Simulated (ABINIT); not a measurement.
TiAu:

```
CELL_PARAMETERS angstrom
2.98648 0.00000 0.00000
-1.49324 2.58636 0.00000
0.00000 0.00000 4.55402
ATOMIC_POSITIONS crystal
Au 0.33333 0.66667 0.50000
Ti 0.00000 0.00000 0.00000
```

Measurements of this composition are mostly on another form, of space group No. 51.

Base run:

| Item | Value |
| --- | --- |
| Program | ABINIT 10.8.3 (patched build) |
| Functional | BLYP |
| Potentials or basis | JTH PAW PBE v2.0 |
| Cutoff | 653 eV |
| k mesh | 10 × 10 × 6 |
| Occupations | fermi-dirac, width 0.05 eV |
| Spin | no spin polarisation |

Its results: band gap on the k mesh none (metal or under the smearing width); pressure 5.7 GPa.

Problem. After a change of settings the same cell gave: band gap on the k mesh none (metal or under the smearing width); pressure 1.5 GPa. Which change was it?
A. functional from BLYP to PBEsol
B. functional from BLYP to PW91
C. functional from BLYP to revPBE
D. functional from BLYP to SCAN

Solution. C.

Caveats: the PAW data sets were made with another functional, which shifts forces and pressure a little.

The runs don't all hold the same shells in valence.

Timing: 12 timed runs behind this (inputs of 2 atoms) took 79 s to 3.6 min of wall time each (median 89 s), on one thread of Arm Neoverse V1 or Arm Neoverse V2. Of these: PBE single point, 79 s; SCAN single point, 3.6 min. Each time covers all that its run computed. The hosts were shared with other jobs, which can slow a run.
